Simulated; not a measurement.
# ScF3: checking a database structure before trusting its electric field gradients

The cell is a COD entry (perhaps calculated rather than measured), atoms as given.

Space group R-3c:H (No. 167); a = 5.2444, c = 14.1092 Å, γ = 120.00°.

```csv
site,Wyckoff,site symmetry,x,y,z
Sc,6b,-3.,0.0000,0.0000,0.5000
F,18e,.2,0.9356,0.2690,0.4167
```

One atom of each set is listed; the run and its k-mesh use a cell of 8 atoms with edges of 5.59, 5.59, 5.59 Å.

Computed with an electronic-structure code: DFT, PBE, plane waves and PAW, scalar-relativistic, 420 eV cutoff, Γ-centred 8×8×8 k-points, Fermi–Dirac smearing 0.01 eV.

(1) Do the atoms and the cell lie near the calculated equilibrium?

Results:

(1) Not quite. The largest force is 0.28 eV/Å, on atom 4 (F: 2 Sc at 1.99 Å, angle 149°), and the pressure is 7.9 GPa. Relaxing the atoms is still advisable, since electric field gradients respond to shifts of a few hundredths of an ångström.

Timing: the run behind this (8 atoms in its input) needed 20 s on one thread of Arm Neoverse V1, with a peak memory of 0.51 GiB. The host was shared, and the program was a development build.
